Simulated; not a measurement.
Runs of the program on NiO2. It takes space group C2/m (No. 12, monoclinic). The conventional cell has a = 4.875 Å, b = 2.814 Å, c = 4.802 Å, α = 90.00°, β = 109.55°, γ = 90.00°. Ni (site symmetry 2/m) is surrounded by 6 O at 1.92 to 1.95 Å. O (site symmetry m) is surrounded by 3 Ni at 1.92 to 1.95 Å.

| task | level | cutoff (eV) | points for each segment of the path | gap on the mesh (eV) | pressure (GPa) | moment (μB) | largest force (eV/Å) |
| --- | --- | --- | --- | --- | --- | --- | --- |
| band structure | PBEsol | 420 | 14 | 0.67 | -17.4 | 0.00 | 2.12 |
| band structure | PBE | 420 | 14 | 0.75 | (d) | 0.00 | 1.77 |
| band structure | r2SCAN | 500 | 14 | (a) | (b) | 0.00 | 2.23 |
| band structure | LDA | 420 | 14 | (c) | -23.9 | 0.00 | 2.44 |

Alike in all rows: potentials or basis built-in PAW; spin collinear, ferromagnetic start; cell as given; k mesh 11 × 11 × 6; smearing fermi-dirac 0.05 eV.

Estimate the missing entries.

(a) 1.14; (b) -18.4; (c) 0.60; (d) -10.0.

Caveats: forces of over 1 eV/Å show positions far from the minimum, so gaps and moduli don't describe the material at rest; the starting moments weren't kept; the PAW data sets come from PBE, with cores solved anew for the run's functional, which leaves a small shift of forces and pressure (some runs); the magnetic or orbital state may not be the lowest (some runs).

Wall-clock times with 3 atoms in the input: PBE band structure, 20 s; LDA band structure, 22 s; PBEsol band structure, 28 s; r2SCAN band structure, 52 s. They ran on one thread of Intel Xeon at 2.3 GHz. Launch command: `dft run input.yaml --threads 1 --pin off --max-ram 3584MiB --backend cpu --events-out ev --progress --plain --runs-dir out`. Each time covers all that its run computed. The hosts were shared, and the program was a development build.
